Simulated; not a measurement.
Runs of the program on In2Pt (Damiaoite). Symmetry: Fm-3m, No. 225, cubic system. Conventional cell: a = 6.364 Å, b = 6.364 Å, c = 6.364 Å, α = 90.00°, β = 90.00°, γ = 90.00°. Pt (site symmetry m-3m) has 8 In at 2.76 Å as nearest neighbours. In (site symmetry -43m) has 4 Pt at 2.76 Å as nearest neighbours.

```csv
task,level,spin,cell,k mesh,cutoff (eV),smearing,points for each segment of the path,gap on the mesh (eV),pressure (GPa),relaxed volume (Å³/atom)
relaxation of cell and atoms,revPBE+D3(BJ),off,relaxed,7 × 7 × 7,420,fermi-dirac 0.05 eV,-,none,0.0,21.63
band structure,r2SCAN,off,as given,7 × 7 × 7,500,fermi-dirac 0.05 eV,14,none,(a),-
band structure,r2SCAN,"SOC, no magnetisation",as given,5 × 5 × 5,500,fermi-dirac 0.05 eV,14,none,2.0,-
single point,PBE,off,as given,7 × 7 × 7,420,gaussian 0.016 eV,-,none,5.6,-
single point,PBE,off,as given,7 × 7 × 7,420,gaussian 0.019 eV,-,none,5.6,-
single point,PBE,off,as given,7 × 7 × 7,420,gaussian 0.015 eV,-,none,5.6,-
relaxation of cell and atoms,RPBE+D4,off,relaxed,7 × 7 × 7,420,fermi-dirac 0.05 eV,-,none,0.0,21.87
single point,PBE,off,as given,7 × 7 × 7,420,gaussian 0.021 eV,-,none,5.6,-
```

Alike in all rows: potentials or basis built-in PAW.

Estimate the missing entries.

(a) 2.2.

Caveats: the PAW data sets come from PBE, with cores solved anew for the run's functional, which leaves a small shift of forces and pressure (some runs); the plane-wave basis is chosen anew once the cell has moved, so the energies of steps on either side of that aren't comparable (some runs); pairwise dispersion overbinds metals, which lowers pressure and volume (some runs); spin-orbit coupling is left out, which moves the levels of the heavy elements (some runs).

A k mesh can miss the band edges, and rows without SOC leave out spin-orbit coupling on In, Pt.

A gap of «none» marks a metal or a gap under the smearing width.

Wall times with 3 atoms in the input: PBE single point (4 runs), 1.4 to 1.8 s each; revPBE+D3(BJ) cell relaxation, 5.9 s; RPBE+D4 cell relaxation, 7.7 s; r2SCAN band structure, 10 s; r2SCAN band structure with spin-orbit coupling, 1.8 min. They ran on one thread of Intel Xeon at 2.3 GHz. Launch command: `dft run input.yaml --threads 1 --pin off --max-ram 3584MiB --backend cpu --events-out ev --progress --plain --runs-dir out`. The times give a sense of scale, and aren't a controlled comparison. The hosts were shared, and the program was a development build.
